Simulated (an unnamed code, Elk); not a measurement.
LuSe: Fourier components of the all-electron density

```
CELL_PARAMETERS angstrom
0.00000 2.79727 2.79727
2.79727 0.00000 2.79727
2.79727 2.79727 0.00000
ATOMIC_POSITIONS crystal
Lu 0.00000 0.00000 0.00000
Se 0.50000 0.50000 0.50000
```

Atoms are numbered in the order listed.

The cell is the one relaxed in the Materials Project (mp-414), not relaxed further here; entries there can be hypothetical.

Spin–orbit coupling is left out, though it moves levels of the heavy atoms by tenths of an eV or more.

Level of theory: DFT, PBE, all-electron APW+lo, Dirac cores, scalar-relativistic bands (Elk 11.2.3 with local patches).

Numerical set-up: a Γ-centred 9×9×9 k mesh, Fermi–Dirac smearing of 0.0816 eV, R·Kmax = 8 on the mean sphere radius, lmax = 10, no spin polarisation; the unnamed code's LAPW agrees with Elk's plain run of this crystal in finding no gap (where the two part, Elk's levels and gaps are left out).

|F| is in electrons for the cell listed above (2 atoms), for atoms at rest (no thermal factor, no anomalous dispersion); h k l refer to that cell's reciprocal vectors, one member of each set of equal d and |F|.

Q: List the first reflections with d and |F|.

A: 
```
 h k l  count   d (Å)  sin θ/λ (1/Å)  F modulus (e)
 1 0 0      8  3.2300          0.155          34.00
 1 0 1      6  2.7973          0.179          89.38
1 0 -1     12  1.9780          0.253          81.20
 2 1 2     24  1.6868          0.296          30.11
 0 2 0      8  1.6150          0.310          75.40
 2 0 2      6  1.3986          0.357          70.89
 1 3 1     24  1.2835          0.390          26.85
 1 2 3     24  1.2510          0.400          67.07
 3 3 2     24  1.1420          0.438          63.84
 3 0 2     24  1.0767          0.464          24.57
 3 0 0      8  1.0767          0.464          24.59
0 2 -2     12  0.9890          0.506          58.51
```

Q: What is F(000)?

A: The number of electrons in the cell, 105.

Wall-clock with 2 atoms in the input: unnamed code, 19 s, on one thread (processor not recorded). The unnamed code was a development build.
